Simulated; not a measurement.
# SrSnP (P4/nmm): band structure with PBEsol

Aim: the band structure of SrSnP with PBEsol.

Everything below comes from runs of the program. Logs are shortened: lines on timing, memory, paths and dates and some standing lists are left out, and cuts for length are marked.

## Step 1: The crystal as given

Symmetry: P4/nmm, No. 129, tetragonal system. Conventional cell: a = 4.381 Å, b = 4.381 Å, c = 8.982 Å, α = 90.00°, β = 90.00°, γ = 90.00°. Sn (site symmetry 4mm) has 1 P at 2.46 Å as nearest neighbours. Around Sr (site symmetry 4mm) lie 5 P at 3.07 to 3.10 Å and 1 Sn at 3.46 Å. P (site symmetry 4mm) is surrounded by 1 Sn at 2.46 Å.

The cell is a database's computed one.

## Step 2: Band structure, PBEsol

Input file input.yaml:

```yaml
crystal:
  lattice:
    - [4.38118796, 0.0, 0.0]
    - [0.0, 4.38118796, 0.0]
    - [0.0, 0.0, 8.9822438]
  atoms:
    - { symbol: Sn, position: [0.0, 0.5, 0.05263076] }
    - { symbol: Sn, position: [0.5, 0.0, 0.94736924] }
    - { symbol: Sr, position: [0.5, 0.0, 0.33253539] }
    - { symbol: Sr, position: [0.0, 0.5, 0.66746461] }
    - { symbol: P, position: [0.5, 0.0, 0.67394336] }
    - { symbol: P, position: [0.0, 0.5, 0.32605664] }
hamiltonian:
  xc: pbesol
  pseudopotentials: { kind: paw }
kpoints:
  mp_grid: { grid: [6, 6, 3] }
  band_path:
    path:
      - [[0.0, 0.0, 0.0], [0.0, 0.5, 0.0], [0.5, 0.5, 0.0], [0.0, 0.0, 0.0], [0.0, 0.0, 0.5], [0.0, 0.5, 0.5], [0.5, 0.5, 0.5], [0.0, 0.0, 0.5]]
      - [[0.0, 0.5, 0.0], [0.0, 0.5, 0.5]]
      - [[0.5, 0.5, 0.0], [0.5, 0.5, 0.5]]
    npoints: 14
scf:
  occupations: { method: fermi_dirac, width: 0.05 }
  n_extra_bands: 15
output:
  forces: true
  stress: true
  eigenvalues: true
  fatbands: true
```

Potentials or basis: built-in PAW.

The run is started by

```
> dft run input.yaml --threads 2 --pin off --max-ram 5632MiB --backend cpu --events-out ev --progress --plain --runs-dir out
```

The log of the run:

```text
Warning: RAYON_NUM_THREADS=2 ignored (pool sized by the plan → 2); use --threads N
scf.n_extra_bands = 15 over 29 filled bands (N_el = 58.0): the run solves 44 bands
Engine: dft, x86_64-unknown-linux-gnu
Pseudopotentials: kind: paw
Pseudopotential: Sn, paw, valence charge 14, recommended cutoff 420 eV (normal), Sn.paw
Pseudopotential: Sr, paw, valence charge 10, recommended cutoff 420 eV (normal), Sr.paw
Pseudopotential: P, paw, valence charge 5, recommended cutoff 420 eV (normal), P.paw
Functional definition: PBEsol
  exchange = pbesol_x
  correlation = pbesol_c
Crystal: 6 atoms, lattice volume = 172.412 Å³
Basis set: ecut = 420 eV, 3391 PW (Γ), exchange–correlation on 60×60×128 points (8 copies of the dense FFT grid, shifted against one another)
Bands: 44, of which v1, the nominal top of the filled ones, is band 29 counted from 1 (28 counted from 0)
Symmetry: 16 space group operations
Space group: P4/nmm (ITA 129), of the structure as read, at distance tolerance 5.6e-5 Å
k-points: 20 of 108
Non-local potential: Sn, projectors of the file, l = 0: 2, l = 1: 2, l = 2: 2, l = 3: 2
Non-local potential: Sr, projectors of the file, l = 0: 3, l = 1: 2, l = 2: 2
Non-local potential: P, projectors of the file, l = 0: 2, l = 1: 2, l = 2: 2
PAW form: soft (Blöchl's): semilocal exchange-correlation on the pseudo side does not see the compensation charge
PAW frozen core: Sn, regenerated for the run's functional, and the local potential with it (the file was generated under x = pbe(κ = 0.804, μ = 0.2195149727645171), c = pbe(β = 0.06672455060314922))
PAW frozen core: Sr, regenerated for the run's functional, and the local potential with it (the file was generated under x = pbe(κ = 0.804, μ = 0.2195149727645171), c = pbe(β = 0.06672455060314922))
PAW frozen core: P, regenerated for the run's functional, and the local potential with it (the file was generated under x = pbe(κ = 0.804, μ = 0.2195149727645171), c = pbe(β = 0.06672455060314922))
PAW one-centre angular grid: Sn, 590 points (default); XC on 64 Gauss nodes
PAW one-centre angular grid: Sr, 110 points (default); XC on 64 Gauss nodes
PAW one-centre angular grid: P, 110 points (default); XC on 64 Gauss nodes
Initial density: superposition of atomic densities (neutral atoms: chi_scale 0, normalization atom), corrected by the library's trained network
Initial wavefunctions: pseudopotential atomic-orbital guess
Functional: x = pbesol(κ = 0.804, μ = 0.12345679012345678), c = pbesol(β = 0.046)
SCF iter   1: F=—  HF=-20368.665140 eV  |F-HF|=—  |Δ(HF+E_count)|=         —  Δρ=3.80e-3  dr2=6.27e-2  ethr=1.77e-3  ⟨swp⟩=9.8  Hψ=5298  notcnv=0  defer=79
preconditioner: auto → Kerker (q_TF=auto, 2.275 Å⁻¹)  [metal: Δε(μ)=0.095 eV  Ē_g=8.259 eV  σ=0.050 eV  W_gap=0.44  n_scr=38 (ndim 8)  ℏωp=13.3 eV  f_vac=0.000  D(μ)=2.42/eV (n_scr^D=8)]
SCF iter   2: F=—  HF=-20368.654306 eV  |F-HF|=—  |Δ(HF+E_count)|=   1.08e-2  Δρ=1.87e-3  dr2=1.19e-2  ethr=1.08e-4  ⟨swp⟩=2.1  Hψ=1238  notcnv=0  defer=136
SCF iter   3: F=—  HF=-20368.652070 eV  |F-HF|=—  |Δ(HF+E_count)|=   2.24e-3  Δρ=5.08e-4  dr2=6.71e-4  ethr=2.05e-5  ⟨swp⟩=2.4  Hψ=1105  notcnv=0  defer=136
SCF iter   4: F=—  HF=-20368.652049 eV  |F-HF|=—  |Δ(HF+E_count)|=   2.12e-5  Δρ=2.06e-4  dr2=1.80e-4  ethr=1.16e-6  ⟨swp⟩=2.0  Hψ=1276  notcnv=0  defer=136
SCF iter   5: F=—  HF=-20368.652035 eV  |F-HF|=—  |Δ(HF+E_count)|=   1.34e-5  Δρ=6.22e-5  dr2=3.05e-5  ethr=3.11e-7  ⟨swp⟩=2.9  Hψ=1294  notcnv=0  defer=136
SCF iter   6: F=—  HF=-20368.652010 eV  |F-HF|=—  |Δ(HF+E_count)|=   2.53e-5  Δρ=1.92e-5  dr2=3.61e-6  ethr=5.26e-8  ⟨swp⟩=2.0  Hψ=837  notcnv=0  defer=136
SCF iter   7: F=—  HF=-20368.652010 eV  |F-HF|=—  |Δ(HF+E_count)|=   3.44e-7  Δρ=5.88e-6  dr2=4.40e-7  ethr=6.22e-9  ⟨swp⟩=1.9  Hψ=828  notcnv=0  defer=136
SCF iter   8: F=-20368.652010 eV  HF=-20368.652010 eV  |F-HF|=3.25e-8  |Δ(HF+E_count)|=   6.37e-8  Δρ=1.80e-6  dr2=3.98e-8  ethr=1.72e-10  ⟨swp⟩=14.6  Hψ=5312  notcnv=0
SCF 1 converged in 8 iterations: F = -20368.652010 eV  dr2 = 3.98e-8
NSCF: frozen V_eff on 129 k-points
SCF converged after 8 iterations
Free energy (F): -20368.652010 eV
Harris-Foulkes:  -20368.652010 eV  (|F-HF|=3.25e-8)
Internal energy: -20368.634418 eV  (E = F + TS)
E sigma→0 (E₀):  -20368.643214 eV
Entropy (-TS):   -0.017592 eV (-2.932 meV/atom)
Fermi energy:    7.709808 eV
--- Per-component energies (eV) ---
  E_band       = -414.331856
  E_kinetic    = 1002.790251
  E_local      = -3945.780626  (includes V_loc(G=0)·N_el)
  E_nonlocal   = 413.925447
  E_hartree    = 1780.514629
  E_xc         = -1223.192106
  E_vxc        = -637.474977  (∫ρ·V_xc dr)
  E_paw        = -14527.954031  (= ΣΔE_a)
  E_vpaw       = -808.826962  (= ΣTr[D̂ρ^β])
  E_aug_tail   = 0.000002  (compensation charges beyond the density's cutoff)
  E_ewald      = -3869.868551
  E_core_change = 0.930566  (= ΣΔE_core)
  E_smearing   = -0.017592  (= −TS)
  E_closure    = -0.000000  (closes the sum)
  Σ components = -20368.652010   (vs F -20368.652010, Δ=0.00e0)
--- Forces (eV/Å), atoms counted from 1 ---
  atom   1  Sn    -0.00000000     0.00000000    -0.12356320
  atom   2  Sn     0.00000000     0.00000000     0.12356320
  atom   3  Sr    -0.00000000     0.00000000     0.01931604
  atom   4  Sr     0.00000000     0.00000000    -0.01931604
  atom   5  P      0.00000000     0.00000000    -0.14863873
  atom   6  P     -0.00000000     0.00000000     0.14863873
  max |Σ_I F_I| component: 0.00e0 eV/Å
--- Stress (GPa, compression-positive) ---
       -1.761092       0.000000       0.000000
        0.000000      -1.761092      -0.000000
        0.000000      -0.000000      -0.968686
  P = ⅓ Tr σ = -1.4970 GPa (-14.970 kbar)
--- Band table (eV; the first three rows and the last of 20) ---
  k-point 0: bands = ["-27.1166", "-27.1069", "-13.7842", "-13.7185", "-13.6797", "-13.6466", "-13.6027", "-13.6027", "-13.6018", "-13.6018", "-13.5930", "-13.5312", "-9.3523", "-9.2484", "-9.1315", "-9.1315", "-9.0870", "-9.0870", "-2.9225", "-2.1027", "-0.3785", "3.1114", "5.0083", "6.1135", "6.1135", "6.1551", "7.1807", "7.1807", "7.7902", "7.7902", "8.8284", "9.8304", "10.3828", "11.0536", "11.5424", "11.8275", "11.8360", "11.8713", "11.8713", "12.0656", "12.1249", "12.3304", "12.3304", "12.8323"]
  k-point 1: bands = ["-27.1166", "-27.1069", "-13.7842", "-13.7185", "-13.6797", "-13.6467", "-13.6027", "-13.6027", "-13.6018", "-13.6018", "-13.5930", "-13.5312", "-9.3477", "-9.2529", "-9.1309", "-9.1309", "-9.0877", "-9.0877", "-2.8106", "-2.2574", "-0.3342", "2.8229", "5.7492", "6.1084", "6.1084", "6.3590", "7.0125", "7.0125", "8.1614", "8.1614", "8.8195", "8.9065", "9.6307", "10.7950", "10.7950", "10.8702", "11.2364", "11.5519", "12.1093", "12.1720", "12.8126", "13.4518", "13.4518", "13.6249"]
  k-point 2: bands = ["-27.1149", "-27.1065", "-13.7747", "-13.7090", "-13.6835", "-13.6575", "-13.6189", "-13.6048", "-13.5953", "-13.5931", "-13.5904", "-13.5329", "-9.3457", "-9.2632", "-9.1534", "-9.1243", "-9.1236", "-9.0858", "-2.7638", "-2.0212", "-0.2122", "2.8490", "4.8741", "4.8742", "6.1559", "6.5835", "6.6069", "6.9000", "7.7641", "7.8399", "9.5084", "10.3114", "10.3425", "11.2176", "11.7726", "11.8992", "11.9500", "11.9882", "12.2435", "12.4998", "12.5008", "12.7548", "12.8350", "12.8489"]
  k-point 19: bands = ["-27.1037", "-27.1037", "-13.7092", "-13.7092", "-13.6403", "-13.6403", "-13.6160", "-13.6160", "-13.6056", "-13.6056", "-13.6046", "-13.6046", "-9.2757", "-9.2757", "-9.2358", "-9.2358", "-9.1703", "-9.1703", "-2.0185", "-2.0185", "1.5893", "1.5893", "4.0536", "4.0536", "5.8135", "5.8135", "5.8257", "5.8257", "6.9549", "6.9549", "8.9448", "8.9448", "10.2485", "10.2485", "12.3879", "12.3879", "12.3950", "12.3950", "13.6165", "13.6165", "14.1412", "14.1412", "14.1857", "14.1857"]
```

Run time: 13 s. Hardware: 2 threads of Intel Xeon 6975P-C (Granite Rapids), shared host; peak memory 0.77 GiB.

What came out:

* Free energy: -20368.6520 eV
* Pressure: -1.5 GPa
* Largest force: 0.149 eV/Å
* Band gap on the k mesh: none (metal or under the smearing width)

Forces in eV/Å, atoms in the order of the input:
```
Sn   0.000  0.000 -0.124
Sn   0.000  0.000  0.124
Sr   0.000  0.000  0.019
Sr   0.000  0.000 -0.019
P    0.000  0.000 -0.149
P    0.000  0.000  0.149
```

Levels at the corners of the path, in eV from the Fermi level:
```csv
point,band 24,band 25,band 26,band 27,band 28,band 29,band 30,band 31,band 32,band 33
Γ,-1.60,-1.60,-1.55,-0.53,-0.53,0.08,0.08,1.12,2.12,2.67
X,-3.58,-1.89,-1.89,-1.54,-1.54,1.39,1.39,1.42,1.42,2.82
M,-3.65,-2.25,-2.25,-1.57,-1.57,-1.39,-1.39,2.56,2.56,3.00
Γ,-1.60,-1.60,-1.55,-0.53,-0.53,0.08,0.08,1.12,2.12,2.67
Z,-1.60,-1.60,-1.28,-0.74,-0.74,0.57,0.57,0.66,1.23,1.85
R,-2.87,-2.46,-2.46,-1.56,-1.56,1.55,1.55,1.94,1.94,2.25
A,-3.66,-1.95,-1.95,-1.75,-1.75,-0.55,-0.55,0.92,0.92,2.24
Z,-1.60,-1.60,-1.28,-0.74,-0.74,0.57,0.57,0.66,1.23,1.85
X,-3.58,-1.89,-1.89,-1.54,-1.54,1.39,1.39,1.42,1.42,2.82
R,-2.87,-2.46,-2.46,-1.56,-1.56,1.55,1.55,1.94,1.94,2.25
M,-3.65,-2.25,-2.25,-1.57,-1.57,-1.39,-1.39,2.56,2.56,3.00
A,-3.66,-1.95,-1.95,-1.75,-1.75,-0.55,-0.55,0.92,0.92,2.24
```

Caveat: spin-orbit coupling is left out, which moves the levels of the heavy elements; the PAW data sets come from PBE, with cores solved anew for the run's functional, which leaves a small shift of forces and pressure.

## Step 3: For comparison

An earlier run on the cell as given: functional PBEsol; potentials or basis built-in PAW; cutoff 420 eV (not typed: the program's choice for these potentials); k mesh 6 × 6 × 3; occupations fermi-dirac, width 0.05 eV; no spin polarisation.

- Pressure: -1.5 GPa
- Largest force: 0.149 eV/Å
- Band gap on the k mesh: none (metal or under the smearing width)
